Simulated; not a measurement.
## CrB4: band structure with PBEsol

Crystal: CrB4.

```xyz
5
Lattice="-1.4359 2.3741 2.7428 1.4359 -2.3741 2.7428 1.4359 2.3741 -2.7428" Properties=species:S:1:pos:R:3 pbc="T T T"
Cr    0.0000    0.0000    0.0000
B     0.0000    0.9178    1.8876
B     1.4359    1.4563    0.8552
B     0.0000    0.9178    3.5980
B     1.4359    1.4563   -0.8552
```

```json
{
  "Program": "unnamed code",
  "Task": "band structure",
  "Functional": "PBEsol",
  "Potentials or basis": "all-electron LAPW, scalar-relativistic",
  "Cutoff": "297 eV (chosen from the basis error)",
  "Basis error allowed": "0.002 eV/atom",
  "k mesh": "11 × 11 × 11",
  "Occupations": "fermi-dirac, width 0.05 eV",
  "Spin": "collinear spin, ferromagnetic start",
  "Starting moments": "[3.0, 0.0, 0.0, 0.0, 0.0] μB"
}
```

| Item | Value |
| --- | --- |
| Pressure | -7.3 GPa |
| Largest force | 0.481 eV/Å |
| Band gap along the path | none (metal or under the smearing width) |
| Net moment | 0.00 μB per cell |
| Absolute moment | 0.00 μB per cell |

Forces on the atoms (eV/Å):
```
Cr   0.000  0.000  0.000
B    0.000  0.268 -0.399
B    0.000 -0.268  0.399
B    0.000  0.268  0.399
B    0.000 -0.268 -0.399
```

Stress tensor (GPa, compression positive):
```
-10.84   0.00   0.00
  0.00  -6.65   0.00
  0.00   0.00  -4.42
```

Levels at the corners of the path, in eV from the Fermi level:
Spin up:
```tsv
point	band 13	band 14	band 15	band 16	band 17	band 18	band 19	band 20	band 21	band 22
Γ	-4.92	-4.50	-2.58	-2.30	-0.76	3.25	4.04	4.09	4.44	4.94
X	-6.05	-3.68	-3.15	-2.06	-0.33	1.06	1.77	2.39	2.65	7.25
L	-5.86	-3.86	-3.17	-1.92	-0.32	1.07	1.64	2.50	2.64	6.92
T	-5.91	-4.51	-4.39	-1.68	-0.51	0.91	1.56	2.88	4.48	4.82
W	-4.07	-3.99	-3.29	-2.73	-1.19	1.39	1.42	3.15	4.21	5.36
R	-5.03	-4.53	-3.98	-3.61	-1.85	1.49	2.90	2.92	3.42	6.62
X1	-6.05	-3.68	-3.15	-2.06	-0.33	1.06	1.77	2.39	2.65	7.25
Z	-2.27	-2.25	-1.67	-0.71	0.04	0.08	0.69	2.99	3.00	8.15
```
Spin down:
```csv
point,band 14,band 15,band 16,band 17,band 18,band 19,band 20,band 21
Γ,-4.50,-2.58,-2.30,-0.76,3.25,4.04,4.09,4.44
X,-3.68,-3.15,-2.06,-0.33,1.06,1.77,2.39,2.65
L,-3.86,-3.17,-1.92,-0.32,1.07,1.64,2.50,2.64
T,-4.51,-4.39,-1.68,-0.51,0.91,1.56,2.88,4.48
W,-3.99,-3.29,-2.73,-1.19,1.39,1.42,3.15,4.21
R,-4.53,-3.98,-3.61,-1.85,1.49,2.90,2.92,3.42
X1,-3.68,-3.15,-2.06,-0.33,1.06,1.77,2.39,2.65
Z,-2.25,-1.67,-0.71,0.04,0.08,0.69,2.99,3.00
```

Run time: 47 s on 4 threads of Arm Neoverse V1, with other jobs on the host, peak memory 1.1 GiB.

Caveat: the starting moments collapsed, and a magnetic state may lie lower; the starting moments weren't kept.
